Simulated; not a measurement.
TaS2

The computed numbers are results of r²SCAN, scalar-relativistic (collinear spin) in a plane-wave PAW code at 500 eV, 12×12×6 k-mesh, Gaussian smearing of 0.05 eV; PAW files: the program's generated set soft_2.

```yaml
crystal:
  lattice:
    - [3.38169, 0.00000, 0.00000]
    - [-1.69085, 2.92863, 0.00000]
    - [0.00000, 0.00000, 6.19048]
  atoms:
    - { symbol: Ta, position: [0.00000, 0.00000, 0.00000] }
    - { symbol: S, position: [0.33333, 0.66667, 0.24457] }
    - { symbol: S, position: [0.66667, 0.33333, 0.75543] }
```

The chain of runs began from a cell as deposited in COD, expanded in volume. The relaxation kept the space group but changed the cell's proportions, one axis by 3 % at equal volume, so the results may not describe the measured structure.

Magnetic state: non-magnetic, site spin moments none.

Cell and atoms are those of this level's equilibrium.

The cell has space group P-3m1 (read at 0.01 Å). In it the stress is 0.02, 0.02, 0.02, 0.00, 0.00, 0.00 GPa and the largest force component 0.000 eV/Å. Each change below starts from this cell, without further relaxation. Stress is in GPa, positive in compression, in the order xx, yy, zz, yz, xz, xy; energies are counted from the cell above and are free energies with the smearing's entropy, which match forces and stress in a metal.

Q: One atom was moved along a Cartesian axis, and these forces appeared. Which atom, and about how far?
| atom | Fx (eV/Å) | Fy | Fz |
| --- | --- | --- | --- |
| Ta1 | 0.205 | 0.013 | -0.024 |
| S2 | -0.311 | -0.015 | 0.021 |
| S3 | 0.105 | 0.002 | 0.004 |

A: Atom 2 (S) is moved by 0.05 Å along x; the energy changes by 7.7 meV per cell.

Q: A single strain component, atoms carried along, gave the stress 1.45, 4.83, 1.96, 1.01, 0.00, 0.00. Which component, and about how large?

A: An engineering strain of -2 % in yy; the energy changes by 18.1 meV per cell.

Q: All atoms and the cell are disturbed at random:
```
CELL_PARAMETERS angstrom
3.40965 -0.01105 0.00590
-1.71440 2.97040 0.00630
0.01081 0.01957 6.19540
ATOMIC_POSITIONS crystal
Ta 0.03828 0.03748 0.00662
S 0.27445 0.63587 0.22344
S 0.68727 0.32665 0.76993
```
Give the energy change, the stress and the forces.

A: 489.2 meV per cell; stress 4.58, 10.34, 13.03, 3.46, 5.91, -3.36 GPa.
```tsv
atom	Fx (eV/Å)	Fy	Fz
Ta1	-0.504	-1.818	-1.947
S2	1.110	1.439	2.875
S3	-0.606	0.379	-0.928
```

For elements this heavy, spin–orbit coupling would shift levels and gaps; it isn't included here. The structure is built of weakly bound layers, and this functional has no dispersion term, so their spacing and all that hangs on it (volume, the soft elastic constants, low modes, dielectric constants) are poorly given.

Time and hardware: 4 timed runs behind this (inputs of 3 atoms) needed 25 s to 2.1 min of wall time each, on 4 threads of Arm Neoverse V2. Launch command: `dft run input.yaml --threads 4 --pin off --max-ram 7168MiB --backend cpu --events-out ev --progress --plain --runs-dir out`. The hosts were shared, so the times are rough. The program was a development build.
